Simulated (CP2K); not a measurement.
## TiGa under changes of volume

One of the cells (15.451 Å³/atom); the others are scaled copies at fixed shape and fractional positions:

```xyz
2
Lattice="2.7960 0.0000 0.0000 0.0000 2.7960 0.0000 0.0000 0.0000 3.9529" Properties=species:S:1:pos:R:3 pbc="T T T"
Ga    0.0000    0.0000    0.0000
Ti    1.3980    1.3980    1.9764
```

The cell comes from a database or a generator and needn't be the stable form of this composition.

| Item | Value |
| --- | --- |
| Program | CP2K 2026.2 |
| Functional | PBE |
| Potentials or basis | POTENTIAL_UZH Ga GTH-PBE-q13, Ti GTH-PBE-q12; TZVP-MOLOPT-PBE-GTH basis |
| Density cutoff | 6123 eV |
| k mesh | 9 × 9 × 7 |
| Occupations | fermi-dirac, width 0.05 eV |
| Spin | no spin polarisation |

```csv
volume (Å³/atom),energy over the lowest point (meV/atom),pressure (GPa)
14.524,45.73,12.1
14.833,25.76,8.7
15.142,11.87,5.7
15.451,?,?
15.760,0.00,0.6
16.069,0.50,-1.6
16.378,5.61,-3.6
```

Task: What does the run at 15.451 Å³/atom give?

Result: Energy over the lowest point 3.47 meV/atom; pressure 3.0 GPa.

Worked out: A Birch-Murnaghan fit of order 3 (a polynomial in V^(-2/3)) to the other rows has its minimum at 15.85 Å³/atom with B0 = V·E''(V) = 114 GPa and B' = 4.2 at fixed shape and positions, which overstates the stiffness. It gives 3.41 meV/atom at 15.451 Å³/atom, against the run's 3.47, and -dE/dV = 3.1 GPa, against 3.0.

Energies are extrapolated to zero smearing.

Caveats: the basis of atomic orbitals isn't converged, which shifts pressures, moduli and gaps.

Timing: 7 timed runs behind this (PBE single point; inputs of 2 atoms) took 75 s to 2.2 min of wall time each (median 1.7 min), on one thread of Arm Neoverse V1. Launch command: `OMP_NUM_THREADS=1 cp2k.psmp -i tiga_eos.inp -o tiga_eos.out`. The hosts were shared with other jobs.
